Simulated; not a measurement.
A plane-wave DFT run (scalar-relativistic PAW potentials unless the input names others): input and command.

```yaml
crystal:
  lattice:
    - [0.0, 2.5333542633, 2.5333542633]
    - [2.5333542633, 0.0, 2.5333542633]
    - [2.5333542633, 2.5333542633, 0.0]
  atoms:
    - { symbol: Zr, position: [0.0, 0.0, 0.0] }
    - { symbol: S, position: [0.5, 0.5, 0.5] }
basis:
  ecutwfc: "520 ev"
kpoints:
  mp_grid: { grid: [14, 14, 14] }
hamiltonian:
  xc: pbe
scf:
  occupations: { method: gaussian, width: 0.1 }
  max_iter: 60
output:
  forces: true
  eigenvalues: true
  stress: true
```

```bash
dft run input.yaml --threads 1 --pin off --max-ram 2560MiB --backend cpu --events-out ev --progress --plain --runs-dir out
```

Question: What is wrong with this input?

Answer: The program refuses it, because of a cutoff in the wrong unit (basis.ecutwfc: 420 → "520 ev"). With the sound run's settings it is accepted.

Abridged log:
```
Error: YAML parse error: error: line 10 column 12: unknown unit factor `ev` — a unit is read by its exact case: `eV` is a unit here, `ev` is not
  --> <input>:10:12
   |
 8 |     - { symbol: S, position: [0.5, 0.5, 0.5] }
 9 | basis:
10 |   ecutwfc: "520 ev"
   |            ^ unknown unit factor `ev` — a unit is read by its exact case: `eV` is a unit here, `ev` is not
11 | kpoints:
12 |   mp_grid: { grid: [14, 14, 14] }
   |
```